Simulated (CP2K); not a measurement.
InAs:

```xyz
4
Lattice="4.3114 0.0000 0.0000 -2.1557 3.7338 0.0000 0.0000 0.0000 7.0888" Properties=species:S:1:pos:R:3 pbc="T T T"
In    0.0000    2.4892    0.0042
In    2.1557    1.2446    3.5486
As    0.0000    2.4892    2.6577
As    2.1557    1.2446    6.2021
```

Measurements of this composition are mostly on another form, of space group No. 216.

Base run:

- Program: CP2K 2026.2
- Functional: PBE
- Potentials or basis: GTH_POTENTIALS In GTH-PADE-q13, As GTH-PADE-q5; DZVP-MOLOPT-SR-GTH basis
- Density cutoff: 6123 eV
- k mesh: 7 × 7 × 4
- Occupations: fermi-dirac, width 0.05 eV
- Spin: no spin polarisation

Its results: band gap on the k mesh none (metal or under the smearing width); pressure 0.9 GPa.

Q: The run is repeated on the same cell with these changes: potentials or basis from GTH_POTENTIALS In GTH-PADE-q13, As GTH-PADE-q5; DZVP-MOLOPT-SR-GTH basis to GTH_POTENTIALS In GTH-BLYP-q13, As GTH-BLYP-q5; DZVP-MOLOPT-SR-GTH basis; potentials from In GTH-PADE-q13 of GTH_POTENTIALS, As GTH-PADE-q5 of GTH_POTENTIALS to In GTH-BLYP-q13 of GTH_POTENTIALS, As GTH-BLYP-q5 of GTH_POTENTIALS. What comes out?

A: Band gap on the k mesh none (metal or under the smearing width); pressure 2.2 GPa.

Caveats: the potentials were made for another functional, which shifts forces and pressure; the basis of atomic orbitals isn't converged, which shifts pressures, moduli and gaps.

Two timed runs behind this (PBE single point; inputs of 4 atoms) took 52 s of wall time each, on one thread of Arm Neoverse V2. Launch command: `OMP_NUM_THREADS=1 cp2k.psmp -i inas_scf.inp -o inas_scf.out`. The hosts were shared with other jobs, which can slow a run.
